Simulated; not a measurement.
**NaSrB5O9 — ¹¹B NMR of the central transition**

Cell: a computed structure from the Materials Project (it need not be an observed phase).

Space group P2_1/c (No. 14); a = 6.5619, b = 14.1048, c = 8.1788 Å, β = 106.69°.

| site | Wyckoff | site symmetry | x | y | z |
| --- | --- | --- | --- | --- | --- |
| Na | 4e | 1 | 0.5343 | 0.5841 | 0.3499 |
| Sr | 4e | 1 | 0.8979 | 0.2300 | 0.4392 |
| B9 | 4e | 1 | 0.4423 | 0.3545 | 0.1304 |
| B10 | 4e | 1 | 0.9105 | 0.0565 | 0.1662 |
| B11 | 4e | 1 | 0.8417 | 0.6125 | 0.7327 |
| B12 | 4e | 1 | 0.4098 | 0.2529 | 0.3745 |
| B13 | 4e | 1 | 0.7855 | 0.4489 | 0.2327 |
| O29 | 4e | 1 | 0.8384 | 0.1461 | 0.1460 |
| O31 | 4e | 1 | 0.8686 | 0.5376 | 0.2896 |
| O33 | 4e | 1 | 0.9204 | 0.1252 | 0.7222 |
| O34 | 4e | 1 | 0.5721 | 0.4393 | 0.1971 |
| O35 | 4e | 1 | 0.2266 | 0.4792 | 0.3502 |
| O37 | 4e | 1 | 0.4862 | 0.7266 | 0.7454 |
| O38 | 4e | 1 | 0.2180 | 0.3726 | 0.1116 |
| O39 | 4e | 1 | 0.7532 | 0.6908 | 0.6038 |
| O48 | 4e | 1 | 0.5147 | 0.6738 | 0.0302 |

One atom of each set is listed.

Level of theory: DFT, r2SCAN, plane waves and PAW, scalar-relativistic, 500 eV cutoff, Γ-centred 4×2×3 k-points, Fermi–Dirac smearing 0.02 eV.

¹¹B has I = 3/2 and Q = 40.59 mb (Pyykkö 2018); at 16.4 T its Larmor frequency is ν₀ = 224.1 MHz. Only the quadrupole interaction is simulated: positions count from each site's isotropic chemical shift, and J coupling is left out, as are shift anisotropy and dipolar coupling, which fast spinning averages.

(1) Give C_Q, η, the quadrupolar product P_Q = |C_Q|(1 + η²/3)^½, the second-order isotropic shift and the breadth of the pattern (fast magic-angle spinning) for each B site.

## Answers

(1) 

| site | first shell | C_Q (MHz) | η | P_Q (MHz) | δ_QIS (ppm) | breadth (kHz) |
| --- | --- | --- | --- | --- | --- | --- |
| B9 | 4 O at 1.46–1.51 Å | -0.418 | 0.76 | 0.457 | -0.104 | 0.0531 |
| B10 | 3 O at 1.34–1.41 Å | 2.52 | 0.54 | 2.64 | -3.47 | 1.81 |
| B11 | 4 O at 1.45–1.52 Å | -0.657 | 0.55 | 0.689 | -0.237 | 0.123 |
| B12 | 3 O at 1.37–1.38 Å | 2.45 | 0.15 | 2.46 | -3.02 | 1.51 |
| B13 | 3 O at 1.35–1.39 Å | 2.45 | 0.33 | 2.49 | -3.09 | 1.59 |

δ_QIS = −(ν_Q²/30ν₀²)[I(I+1) − 3/4](1 + η²/3) × 10⁶ ppm with ν_Q = 3|C_Q|/[2I(2I−1)]; it falls as 1/B₀² in ppm, and the breadth as 1/B₀ in kHz.

At B10, B12 and B13 V_zz stands upright on the plane through its three neighbours (within 2°) in each case.

At this cell the principal stresses reach 5 GPa in size with r2SCAN, which can matter for small gradients. The largest force is 0.4 eV/Å, so the atoms aren't at the calculated equilibrium and relaxing them would move these values.

Timing: the run behind this (64 atoms in its input) took 13 min of wall time on one thread of Arm Neoverse V2, with a peak memory of 2.9 GiB. The command was `dft run input.yaml --threads 1 --pin off --max-ram 3072MiB --backend cpu --events-out ev --progress --plain --runs-dir out`. The host was shared, so the time is rough. The program was a development build.
